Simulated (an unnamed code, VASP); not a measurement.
Given: the input of a run of the unnamed code on TlBr.

File input.yaml:

```yaml
crystal:
  lattice:
    - [0.0, 3.4075886351, 3.4075886351]
    - [3.4075886351, 0.0, 3.4075886351]
    - [3.4075886351, 3.4075886351, 0.0]
  atoms:
    - { symbol: Tl, position: [0.0, 0.0, 0.0] }
    - { symbol: Br, position: [0.5, 0.5, 0.5] }
hamiltonian:
  xc: pbe
  pseudopotentials: { kind: paw }
kpoints:
  mp_grid: { grid: [7, 7, 7] }
scf:
  occupations: { method: fermi_dirac, width: 0.05 }
output:
  forces: true
  stress: true
  eigenvalues: true
```

Potentials or basis: unnamed-code PAW.

The run is started by

```sh
$ dft run input.yaml --threads 2 --pin off --max-ram 5120MiB --backend cpu --events-out ev --progress --plain --runs-dir out
```

**Question.** Set up the same calculation for VASP 6.6.1. Potentials there: VASP PAW PBE potentials, release 64 (Tl_d, Br).

**Answer.** As run (the cutoff follows the program's own potentials):

Contents of INCAR:

```
PREC     = Accurate       # precision mode
ENCUT    = 520            # plane-wave cutoff, eV
EDIFF    = 1E-7           # SCF threshold, eV
ISMEAR   = -1             # smearing method
SIGMA    = 0.05           # smearing width, eV
LREAL    = F              # projectors in reciprocal space
LASPH    = T              # aspherical terms in the spheres
NELM     = 80             # most SCF steps
ALGO     = Normal         # electronic algorithm
ISIF     = 2              # what is computed and relaxed
LWAVE    = F              # write WAVECAR
LCHARG   = F              # write CHGCAR
GGA      = PE             # functional
NBANDS   = 17             # bands
```

Contents of KPOINTS:

```
regular mesh
0
Gamma
  7 7 7
```

File POSCAR:

```
TlBr
1.0
    0.0000000000      3.4075886351      3.4075886351
    3.4075886351      0.0000000000      3.4075886351
    3.4075886351      3.4075886351      0.0000000000
Tl Br
1 1
Direct
    0.0000000000      0.0000000000      0.0000000000
    0.5000000000      0.5000000000      0.5000000000
```

Potentials or basis: VASP PAW PBE potentials, release 64 (Tl_d, Br).

Run with:

```bash
$ cat potpaw_PBE.64/Tl_d/POTCAR potpaw_PBE.64/Br/POTCAR > POTCAR
$ mpirun -np 1 vasp_std > vasp.out
```

Both were run:

|  | VASP | unnamed code | unnamed code less VASP |
| --- | --- | --- | --- |
| gap on the k mesh at the Fermi level (eV) | 2.59 | 2.58 | -0.005 |
| least direct gap on the mesh (eV) | 2.59 | 2.58 | -0.005 |
| pressure (GPa) | -0.3 | -0.3 | +0.03 |

With one functional, cell and mesh, what is left measures potentials, basis and numerics.

Caveats: spin-orbit coupling is left out, which as a rule narrows the gap of such compounds by several tenths of an eV; an odd mesh through Γ misses points on the zone boundary, where band edges often lie (VASP); odd divisions of the mesh miss points on the zone boundary, where band edges often lie, so the gap on the mesh can be too wide (unnamed code).

Run times:

- unnamed code: 0.98 s of wall time on 2 threads of an Arm Neoverse V1, started by `dft run input.yaml --threads 2 --pin off --max-ram 5120MiB --backend cpu --events-out ev --progress --plain --runs-dir out`.

Each run was timed once on a shared host, so it is rough. A time includes anything else that the run computed. The unnamed code was a development build.
